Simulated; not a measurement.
**RbGaBP₂HO₉: field gradients at two levels of theory**

Cell: a Materials Project structure (computed, not necessarily an observed phase), taken as it stands.

Space group P2_1/c (No. 14); a = 9.3489, b = 8.3675, c = 9.5540 Å, β = 102.95°.

| site | Wyckoff | site symmetry | x | y | z |
| --- | --- | --- | --- | --- | --- |
| Rb | 4e | 1 | 0.3101 | 0.8934 | 0.9397 |
| Ga | 4e | 1 | 0.7037 | 0.8451 | 0.4346 |
| B | 4e | 1 | 0.1661 | 0.5553 | 0.8019 |
| H | 4e | 1 | 0.1049 | 0.5676 | 0.9983 |
| P17 | 4e | 1 | 0.4292 | 0.4376 | 0.7915 |
| P21 | 4e | 1 | 0.0827 | 0.2363 | 0.7775 |
| O25 | 4e | 1 | 0.4193 | 0.3398 | 0.9232 |
| O29 | 4e | 1 | 0.1498 | 0.1278 | 0.6827 |
| O31 | 4e | 1 | 0.3979 | 0.1585 | 0.1525 |
| O33 | 4e | 1 | 0.1908 | 0.9549 | 0.4610 |
| O37 | 4e | 1 | 0.3111 | 0.9248 | 0.2711 |
| O41 | 4e | 1 | 0.9154 | 0.2998 | 0.2499 |
| O45 | 4e | 1 | 0.1498 | 0.2861 | 0.4356 |
| O49 | 4e | 1 | 0.4220 | 0.0145 | 0.6976 |
| O53 | 4e | 1 | 0.0885 | 0.0863 | 0.2319 |

One atom of each set is listed.

First run. All values are calculated (DFT, PBE, plane waves and PAW, scalar-relativistic, 420 eV cutoff, Γ-centred 3×3×3 k-points, Fermi–Dirac smearing 0.02 eV), not measured.

| site | V_zz (10²¹ V/m²) | η |
| --- | --- | --- |
| Rb | 2.75 | 0.82 |
| Ga | -2.50 | 0.44 |
| H | 4.31 | 0.06 |
| P17 | 2.79 | 0.20 |
| P21 | -3.12 | 0.39 |
| O25 | 9.88 | 0.36 |
| O29 | 9.70 | 0.42 |
| O31 | 10.44 | 0.34 |
| O33 | 12.29 | 0.97 |
| O37 | 11.08 | 0.61 |
| O41 | 11.84 | 0.41 |
| O45 | 9.47 | 0.43 |
| O49 | 10.06 | 0.29 |
| O53 | 12.24 | 0.33 |

Second run. The same atoms and settings, except that the functional is r2SCAN and the cutoff is 500 eV.

**Question.** What does the second run give?

**Answer.** 

```json
{"site": "Rb", "V_zz": "2.82", "η": "0.84", "change of V_zz": "+0.07"}
{"site": "Ga", "V_zz": "-2.53", "η": "0.43", "change of V_zz": "-0.03"}
{"site": "H", "V_zz": "4.23", "η": "0.07", "change of V_zz": "-0.08"}
{"site": "P17", "V_zz": "2.94", "η": "0.21", "change of V_zz": "+0.15"}
{"site": "P21", "V_zz": "-3.21", "η": "0.41", "change of V_zz": "-0.09"}
{"site": "O25", "V_zz": "9.88", "η": "0.36", "change of V_zz": "0.00"}
{"site": "O29", "V_zz": "9.74", "η": "0.43", "change of V_zz": "+0.04"}
{"site": "O31", "V_zz": "10.47", "η": "0.33", "change of V_zz": "+0.03"}
{"site": "O33", "V_zz": "12.69", "η": "0.93", "change of V_zz": "+0.40"}
{"site": "O37", "V_zz": "11.15", "η": "0.62", "change of V_zz": "+0.07"}
{"site": "O41", "V_zz": "11.94", "η": "0.42", "change of V_zz": "+0.10"}
{"site": "O45", "V_zz": "9.54", "η": "0.43", "change of V_zz": "+0.07"}
{"site": "O49", "V_zz": "10.07", "η": "0.27", "change of V_zz": "+0.01"}
{"site": "O53", "V_zz": "12.30", "η": "0.34", "change of V_zz": "+0.06"}
```

The largest change of V_zz is on O33, from 12.29 to 12.69. In per cent, |V_zz| changes by +3 on Rb, +1 on Ga, -2 on H, +3 to +5 on P, 0 to +3 on O (all sites that start above 0.5). The table leaves out 1 of the 15 sites, with |V_zz| up to 0.25; their tensors move by 0.02 at most along any direction. The statements above cover all sites.

Without spin–orbit coupling (the program notes it for Rb) the gradients can shift by some per cent, and by up to a factor of two, as the program warns.
For the first run: At this cell the PBE pressure is 6 GPa, so with PBE the cell would grow if it were relaxed. The entry's cell may itself be off. The largest force is 0.7 eV/Å, so the atoms aren't at the calculated equilibrium and relaxing them would move these values.
For the second run: The largest force is 0.3 eV/Å, so the atoms aren't at the calculated equilibrium and relaxing them would move these values.

Of two timed runs behind this (inputs of 60 atoms), the shorter took 5.1 min of wall time and the longer 10 min, on one thread of Arm Neoverse V1. Launch command: `dft run input.yaml --threads 1 --pin off --max-ram 3072MiB --backend cpu --events-out ev --progress --plain --runs-dir out`. The hosts were shared, and the program was a development build.
